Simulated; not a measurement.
Space group Fd-3m:1 (No. 227). a = 7.462 Å, b = 7.462 Å, c = 7.462 Å, α = 90.00°, β = 90.00°, γ = 90.00°
```json
{"atom": "Na", "site": "8b", "symmetry": "-43m", "x": "0.0000", "y": "0.0000", "z": "0.5000"}
{"atom": "In", "site": "8a", "symmetry": "-43m", "x": "0.5000", "y": "0.0000", "z": "0.5000"}
```

Equation of state of this NaIn structure (not necessarily the ground state), with shape and atoms relaxed at each volume where symmetry leaves them free. It has no gap at any of these volumes. These are results of DFT PBE, scalar-relativistic, plane waves, PAW, not measurements.

Cutoff 420 eV; k points 10×10×10 on the computed 4-atom cell (Γ-centred); Gaussian smearing, width 0.10 eV; no spin polarisation.

```tsv
V (Å³/atom)	E − E(largest V) (meV/atom)	P (GPa)
22.853	19.69	3.96
23.633	3.55	2.71
24.412	-6.96	1.66
25.191	-12.82	0.78
25.970	-14.80	0.04
26.749	-13.46	-0.59
27.528	-9.28	-1.13
28.567	0.00	-1.71
```

Q: Fit a third-order Birch–Murnaghan equation to E(V).

A: V0 = 26.02 Å³/atom, B0 = 23 GPa, B0' = 4.6.

Wall times with 4 atoms in the input, where recorded: PBE single point (7 runs), 6.6 to 8.6 s each; PBE cell relaxation, 34 s. They ran on one thread of Arm Neoverse V1. This isn't a like-for-like benchmark. The hosts were shared, and the program was a development build.
